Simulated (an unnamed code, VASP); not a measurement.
**AlHO2 in VASP and in the unnamed code**

```xyz
16
Lattice="9.3900 0.0000 0.0000 0.0000 2.8400 0.0000 0.0000 0.0000 4.4000" Properties=species:S:1:pos:R:3 pbc="T T T"
Al    1.6631    2.1300    3.8820
Al    7.7269    0.7100    0.5180
Al    3.0319    0.7100    1.6820
Al    6.3581    2.1300    2.7180
H     0.0000    0.0000    0.0000
H     0.0000    1.4200    0.0000
H     4.6950    0.0000    2.2000
H     4.6950    1.4200    2.2000
O     7.6222    2.1300    1.5409
O     1.7678    0.7100    2.8591
O     6.4628    0.7100    3.7409
O     2.9272    2.1300    0.6591
O     8.6870    2.1300    3.7809
O     0.7030    0.7100    0.6191
O     5.3980    0.7100    1.5809
O     3.9920    2.1300    2.8191
```

Alike in both runs: functional PBE; k mesh 3 × 8 × 5; occupations fermi-dirac, width 0.02 eV; no spin polarisation.

The unnamed code relaxed the structure, and its values are those at the end. VASP's run is a single point on that final structure, the one shown.

|  | VASP | unnamed code |
| --- | --- | --- |
| version | VASP 6.6.1 | unnamed code |
| potentials or method | VASP PAW PBE potentials, release 64 (Al, H, O) | plane-wave PAW, scalar-relativistic |
| plane-wave cutoff (eV) | 520 | 420 |
| valence electrons in the cell | 64 | 64 |

```csv
,VASP,unnamed code,unnamed code less VASP
gap on the k mesh at the Fermi level (eV),5.37,5.39,+0.016
rms of the force components (eV/Å),0.022,0.009,-0.0128
```

The functional is the same, so the differences come from potentials, cutoffs and numerics. The unnamed code warned: «stress_scf_threshold_loose».

Caveats: an odd mesh through Γ misses points on the zone boundary, where band edges often lie.

Time and hardware:

- unnamed code: 82 s of wall time on 1 thread of an Arm Neoverse V2, started by `dft run input.yaml --threads 1 --pin off --max-ram 2560MiB --backend cpu --events-out ev --progress --plain --runs-dir out`.

Each run was timed once on a shared host, so it is rough. The unnamed code's time covers its whole relaxation, of 9 steps. The unnamed code was a development build. These times show the scale of the cost.
